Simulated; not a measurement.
Sc3AlC: do energies and stresses tell the same story?

These are results of DFT r2SCAN, scalar-relativistic, plane waves, PAW, not measurements.

Plane waves to 500 eV, a k mesh through Γ of 8×8×8 on the computed 5-atom cell and Gaussian smearing (0.10 eV); no spin polarisation.

Relaxed cell: Pm-3m, a = 4.502 Å, b = 4.502 Å, c = 4.502 Å, α = 90.00°, β = 90.00°, γ = 90.00°, 5 atoms in the primitive cell. Whether it is the stable form of this composition wasn't checked.

Energies at zero smearing and pressures from the stress tensor, at volumes with shape and atoms relaxed:
| V (Å³/atom) | E − E(first) (meV/atom) | P (GPa) |
| --- | --- | --- |
| 17.159 | 0.00 | 7.37 |
| 17.707 | -18.26 | 3.41 |
| 18.255 | -23.94 | 0.00 |
| 18.802 | -18.76 | -2.95 |
| 19.350 | -4.21 | -5.50 |

Problem. Check P = −dE/dV between neighbouring volumes, and get the bulk modulus from the pressures alone.

Solution. With 1 eV/Å³ = 160.2 GPa:
| middle V (Å³/atom) | −ΔE/ΔV (GPa) | mean P (GPa) |
| --- | --- | --- |
| 17.433 | 5.341 | 5.390 |
| 17.981 | 1.661 | 1.705 |
| 18.529 | -1.514 | -1.477 |
| 19.076 | -4.259 | -4.225 |

The two differ by 0.05 GPa at most. The mean of two end pressures misses the average over a step by about ΔV² P″/12, up to 0.05 GPa here; with that taken off 0.00 GPa remains. Around V = 18.255 Å³/atom, the two neighbours give B = −V ΔP/ΔV = 18.255 × 6.36 / 1.095 = 106.1 GPa, against B0 = 105.7 GPa from the Birch–Murnaghan fit of the energies.

Wall-clock times with 5 atoms in the input, where recorded: r2SCAN single point (5 runs), 23 s to 2.9 min each; r2SCAN cell relaxation, 95 s. They ran on one thread (processor not recorded). Launch command: `dft run input.yaml --threads 1 --pin off --max-ram 2560MiB --backend cpu --events-out ev --progress --plain --runs-dir out`. The times give a sense of scale, and aren't a controlled comparison. The program was a development build.
